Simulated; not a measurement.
A run of the program is set up as follows.

The input input.yaml:

```yaml
crystal:
  lattice:
    - [-2.236154, 2.236154, 5.067373]
    - [2.236154, -2.236154, 5.067373]
    - [2.236154, 2.236154, -5.067373]
  atoms:
    - { symbol: Ir, position: [0.347716, 0.347716, 0.0], spin: 0.6 }
    - { symbol: Eu, position: [0.000351, 0.000351, 0.0], spin: 7.0 }
    - { symbol: Ge, position: [0.584381, 0.584381, 0.0] }
    - { symbol: Ge, position: [0.745076, 0.245076, 0.5] }
    - { symbol: Ge, position: [0.245076, 0.745076, 0.5] }
hamiltonian:
  xc: pbe
  pseudopotentials: { kind: paw }
magnetization:
  spin_polarized: true
kpoints:
  mp_grid: { grid: [8, 8, 8] }
scf:
  occupations: { method: gaussian, width: 0.015 }
output:
  forces: true
  stress: true
  eigenvalues: true
```

Potentials or basis: built-in PAW.

Run with:

```bash
$ dft run input.yaml --threads 2 --pin off --max-ram 5632MiB --backend cpu --events-out ev --progress --plain --runs-dir out
```

(1) Estimate the site moments.

(2) Estimate the pressure.

(3) What does it give for the net moment?

(4) What does it give for the band gap on the k mesh?

Results:

(1) Ir -0.03; Eu +6.70; Ge -0.01 μB.

(2) -0.3 GPa.

(3) 6.78 μB per cell.

(4) none (metal or under the smearing width).

Caveat: without U or exact exchange the f levels are misplaced, which can close gaps and shift moments and volumes.

Run time: the PBE single point behind this (5 atoms in its input) took 37 s on 2 threads of Intel Xeon Platinum 8488C (Sapphire Rapids), with a peak memory of 0.77 GiB. The host was shared with other jobs. The program was a development build.
